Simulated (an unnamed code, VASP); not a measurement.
## One calculation of CsH, two programs

INCAR

```
PREC = Accurate
ENCUT = 520
EDIFF = 1E-7
ISMEAR = -1
SIGMA = 0.05
LREAL = False
LASPH = True
NELM = 60
ALGO = Normal
ISIF = 2
LWAVE = False
LCHARG = False
GGA = PE
NBANDS = 12
```

KPOINTS

```
Automatic mesh
0
Gamma
  7 7 7
```

The input POSCAR:

```
CsH
1.0
    0.0000000000      3.2091131981      3.2091131981
    3.2091131981      0.0000000000      3.2091131981
    3.2091131981      3.2091131981      0.0000000000
Cs H
1 1
Direct
    0.0000000000      0.0000000000      0.0000000000
    0.5000000000      0.5000000000      0.5000000000
```

File input.yaml:

```yaml
crystal:
  lattice:
    - [0.0, 3.2091131981, 3.2091131981]
    - [3.2091131981, 0.0, 3.2091131981]
    - [3.2091131981, 3.2091131981, 0.0]
  atoms:
    - { symbol: Cs, position: [0.0, 0.0, 0.0] }
    - { symbol: H, position: [0.5, 0.5, 0.5] }
hamiltonian:
  xc: pbe
  pseudopotentials: { kind: paw }
kpoints:
  mp_grid: { grid: [7, 7, 7] }
scf:
  occupations: { method: fermi_dirac, width: 0.05 }
output:
  forces: true
  stress: true
  eigenvalues: true
  write_density: true
  write_potential: true
  elf: true
  volumetric_format: npy
```

Change from the starting cell: volume scaled by 1.02.

Alike in both runs: task single point; functional PBE; k mesh 7 × 7 × 7; occupations fermi-dirac, width 0.05 eV; no spin polarisation.

|  | VASP | unnamed code |
| --- | --- | --- |
| version | VASP 6.6.1 | unnamed code |
| potentials or method | VASP PAW PBE potentials, release 64 (Cs_sv, H) | unnamed-code PAW |
| plane-wave cutoff (eV) | 520 | 420 |
| valence electrons in the cell | 10 | 10 |

The unnamed code gave:

```
gap on the k mesh at the Fermi level (eV) : 2.59
least direct gap on the mesh (eV)         : 2.59
pressure (GPa)                            : 0.1
```

**Question.** Which values does VASP return?

**Answer.** gap on the k mesh at the Fermi level (eV): 2.58; least direct gap on the mesh (eV): 2.58; pressure (GPa): 0.1.

Caveats: spin-orbit coupling is left out, which moves the levels of the heavy elements; an odd mesh through Γ misses points on the zone boundary, where band edges often lie (VASP); odd divisions of the mesh miss points on the zone boundary, where band edges often lie, so the gap on the mesh can be too wide (unnamed code).

Time and hardware:

|  | VASP | unnamed code |
| --- | --- | --- |
| wall time | not given | 0.76 s |
| run on | 1 core | 2 threads |
| processor | AMD EPYC 7R43 (Zen 3) | Arm Neoverse V1 |
| launch command | `mpirun -np 1 vasp_std > vasp.out` | `dft run input.yaml --threads 2 --pin off --max-ram 5120MiB --backend cpu --events-out ev --progress --plain --runs-dir out` |

Each run was timed once on a shared host, so it is rough. A run may also have computed things that aren't shown. The unnamed code was a development build. These times show the scale of the cost.
